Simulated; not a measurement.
# How far is PAW off for LaSe?

```
La Se
1.0
     0.00000    3.05145    3.05145
     3.05145    0.00000    3.05145
     3.05145    3.05145    0.00000
La Se
1 1
Direct
  0.00000 0.00000 0.00000
  0.50000 0.50000 0.50000
```

Atoms are numbered in the order listed.

The conventional cell has a = 6.103 Å, b = 6.103 Å, c = 6.103 Å, α = 90.00°, β = 90.00°, γ = 90.00°. La (atom 1) has 6 Se at 3.05 Å as nearest neighbours. Se (atom 2) has 6 La at 3.05 Å as nearest neighbours.

Structure from Materials Project entry mp-1161 (possibly hypothetical), not relaxed further.

Spin–orbit coupling is left out, though it moves levels of the heavy atoms by tenths of an eV or more.

All numbers are computed: DFT, PBEsol, PAW with the program's default frozen-core files, scalar-relativistic; DFT, PBEsol, all-electron LAPW, scalar-relativistic.

For PAW: a Γ-centred 12×12×12 k mesh, Fermi–Dirac smearing of 0.08 eV, cutoff 420 eV, no spin polarisation; the PAW files were made with PBE, and the program remakes their frozen cores for this functional. LAPW targets a basis error of 0.5 meV/atom. The runs share mesh, smearing and spin set-up. Plane-wave (PAW) pressures include the program's estimate of the Pulay term.

Stress and pressure are positive in compression.

Levels count from the Fermi level.

PAW results:

```
                      quantity     PAW
                pressure (GPa)   -2.87
highest filled level at K (eV)  -0.441
  lowest empty level at K (eV)   1.245
highest filled level at Γ (eV)  -2.899
  lowest empty level at Γ (eV)   0.129
highest filled level at X (eV)  -1.729
  lowest empty level at X (eV)   1.407
```

Problem. What does LAPW (all electrons) give for the same quantities?

Solution. 
| quantity | LAPW |
| --- | --- |
| pressure (GPa) | -2.85 |
| highest filled level at K (eV) | -0.441 |
| lowest empty level at K (eV) | 1.250 |
| highest filled level at Γ (eV) | -2.900 |
| lowest empty level at Γ (eV) | 0.128 |
| highest filled level at X (eV) | -1.730 |
| lowest empty level at X (eV) | 1.413 |

Of two timed runs behind this (inputs of 2 atoms), the shorter took 7.5 s of wall time and the longer 23 s, on one thread (processor not recorded). The program was a development build.
